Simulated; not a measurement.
## YTl: pressure and energy less free atoms against volume per atom

Results calculated with an electronic-structure code, not measured. Periodic Kohn-Sham DFT of a crystal at fixed atoms; pressure and stress are positive in compression; the energy is the free energy less that of spherical unpolarised free atoms; site moments are those in the method's own spheres, positive along +z.

Cell of the first row (space group Pm-3m, No. 221):
```
YTl
1.0
      3.6751     0.0000     0.0000
      0.0000     3.6751     0.0000
      0.0000     0.0000     3.6751
Y Tl
1 1
Direct
  0.50000 0.50000 0.50000
  0.00000 0.00000 0.00000
```

Settings of every row: method all-electron LAPW; functional PBE; relativity scalar; k mesh 11x11x11; filling fermi-dirac; smearing width 0.08 eV; basis error target 0.25 meV/atom; nucleus gaussian.

Atom start moment: 0 on all atoms.

Limits: no spin-orbit coupling on heavy atoms.

| row | volume per atom (Å³) | pressure (GPa) | energy less free atoms (eV/atom) |
| --- | --- | --- | --- |
| 1 | 24.818 | 7.09 | -3.7367 |
| 2 | 25.861 | ? | ? |
| 3 | 26.388 | 2.412 | -3.782 |
| 4 | 26.916 | 1.162 | -3.7879 |
| 5 | 27.972 | -0.951 | -3.7883 |

Question: what pressure and energy less free atoms should row 2 give?

Worked fit of pressure. Take u = (V_r/V)^(2/3) − 1 with V_r = 26.652 Å³ an atom, which is twice the finite (Eulerian) strain; such expansions in the strain, on which the Birch-Murnaghan equation of state is built, carry the rest volume and the bulk modulus. The shown rows have u = 0.04868, 0.00666, -0.00655, -0.03171. Least squares give pressure = 1.7688 + 95.039 × u + 293.04 × u² GPa; a straight line predicts inner rows, each left out in turn, worse (root mean square 0.3 against 0.0062 GPa). The rows lie off it by 0.000, -0.003, 0.003, -0.001. The pressure vanishes at u = -0.0198, or V = 27.46 Å³ an atom, and there the bulk modulus at fixed shape and fractions is B = −V dP/dV = (2/3)(1 + u) dP/du = 54.5 GPa. The withheld row has u = 0.02029, so the fit gives 1.7688 + 95.039 × (0.02029) + 293.04 × (0.02029)² = 3.818 GPa.

The calculation gave 3.813 GPa. The fit lies 0.005 GPa (0.062 % of the column's range) above it; its largest miss of a shown row is 0.003 GPa.

Worked fit of energy less free atoms. Take u = (V_r/V)^(2/3) − 1 with V_r = 26.652 Å³ an atom, which is twice the finite (Eulerian) strain; such expansions in the strain, on which the Birch-Murnaghan equation of state is built, carry the rest volume and the bulk modulus. The shown rows have u = 0.04868, 0.00666, -0.00655, -0.03171. Least squares give energy less free atoms = −3.78547 + 0.4491 × u + 11.355 × u² eV/atom; a straight line predicts inner rows, each left out in turn, worse (root mean square 0.012 against 5.1e-05 eV/atom). All shown rows lie on it to the printed digit. Its lowest point lies at u = -0.0198, or V = 27.46 Å³ an atom, and the curvature there gives the bulk modulus at fixed shape and fractions, B = (4/9)(1 + u)² E″(u)/V = 56.6 GPa. The withheld row has u = 0.02029, so the fit gives −3.78547 + 0.4491 × (0.02029) + 11.355 × (0.02029)² = -3.7717 eV/atom.

The calculation gave -3.7718 eV/atom. The fit lies 0.0001 eV/atom (0.19 % of the column's range) above it, one unit of the last digit.

Time and hardware: 5 timed runs behind this (inputs of 2 atoms) needed 23 to 32 s of wall time each (median 24 s), on one thread (processor not recorded). The program was a development build.
